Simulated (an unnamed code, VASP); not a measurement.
## TiS2 in VASP and in the unnamed code

The input INCAR:

```
PREC     = Accurate       # precision mode
ENCUT    = 520            # plane-wave cutoff, eV
EDIFF    = 1E-6           # SCF threshold, eV
ISMEAR   = -1             # smearing method
SIGMA    = 0.1            # smearing width, eV
LREAL    = False          # projectors in reciprocal space
LASPH    = True           # aspherical terms in the spheres
NELM     = 150            # most SCF steps
ALGO     = Normal         # electronic algorithm
ISIF     = 2              # what is computed and relaxed
LWAVE    = False          # write WAVECAR
LCHARG   = True           # write CHGCAR
LMAXMIX  = 4              # l up to which the mixer works
LDAU     = True           # DFT+U
LDAUTYPE = 2            
LDAUL    = 2 -1           # shell
LDAUU    = 8 0            # U, eV
LDAUJ    = 0 0          
LDAUPRINT= 1            
GGA      = RE             # functional
LELF     = True           # ELF
LVHAR    = True         
NBANDS   = 19             # bands
```

File KPOINTS:

```
regular mesh
0
Gamma
  9 9 5
```

POSCAR

```
TiS2
1.0
    3.5006627580      0.0000000000      0.0000000000
   -1.7503313790      3.0316628785      0.0000000000
    0.0000000000      0.0000000000      5.8429878098
Ti S
1 2
Direct
    0.0000000000      0.0000000000      0.0000000000
    0.6666666667      0.3333333333      0.7500000000
    0.3333333333      0.6666666667      0.2500000000
```

The input input.yaml:

```yaml
crystal:
  lattice:
    - [3.500662758, 0.0, 0.0]
    - [-1.750331379, 3.0316628785, 0.0]
    - [0.0, 0.0, 5.8429878098]
  atoms:
    - { symbol: Ti, position: [0.0, 0.0, 0.0] }
    - { symbol: S, position: [0.6666666667, 0.3333333333, 0.75] }
    - { symbol: S, position: [0.3333333333, 0.6666666667, 0.25] }
hamiltonian:
  xc: revpbe
  pseudopotentials: { kind: nc, accuracy: stringent }
  hubbard: { sites: [{ species: Ti, l: d, u_eff: 8.0 }], double_counting: fll }
kpoints:
  mp_grid: { grid: [9, 9, 5] }
scf:
  occupations: { method: fermi_dirac, width: 0.1 }
output:
  forces: true
  stress: true
  eigenvalues: true
  write_density: true
  write_potential: true
  elf: true
  volumetric_format: npy
```

Change from the starting cell: volume scaled by 1.08.

Alike in both runs: functional revPBE; k mesh 9 × 9 × 5; occupations fermi-dirac, width 0.1 eV; no spin polarisation; Hubbard terms Ti d U = 8.0 eV.

```csv
,VASP,unnamed code
version,VASP 6.6.1,unnamed code
potentials or method,"VASP PAW PBE potentials, release 64 (Ti_sv, S)",PseudoDojo stringent (PBE files)
plane-wave cutoff (eV),520,1143
valence electrons in the cell,24,24
task,single point,electron localisation function
```

```tsv
	VASP	unnamed code	unnamed code less VASP
gap on the k mesh at the Fermi level (eV)	1.12	1.75	+0.631
least direct gap on the mesh (eV)	1.65	2.14	+0.490
pressure (GPa)	1.7	3.7	+2.07
largest component of the traceless stress (GPa)	1.02	3.15	+2.134
```

The programs project onto different local orbitals, so the same U acts differently.

Caveats: this functional lacks dispersion, which binds the layers, so the pressure and a relaxed spacing across them are unreliable; the PAW data sets were made with another functional, which shifts forces and pressure a little (VASP); an odd mesh through Γ misses points on the zone boundary, where band edges often lie (VASP); the potentials were made for another functional, which shifts forces and pressure (unnamed code); odd divisions of the mesh miss points on the zone boundary, where band edges often lie, so the gap on the mesh can be too wide (unnamed code).

Cost of the runs:

- unnamed code: 7.3 s of wall time on 2 threads of an Intel Xeon Platinum 8375C (Ice Lake), started by `dft run input.yaml --threads 2 --pin off --max-ram 5120MiB --backend cpu --events-out ev --progress --plain --runs-dir out`.

Each run was timed once on a host shared with other jobs, which can slow it. A time includes anything else that the run computed. The unnamed code was a development build.
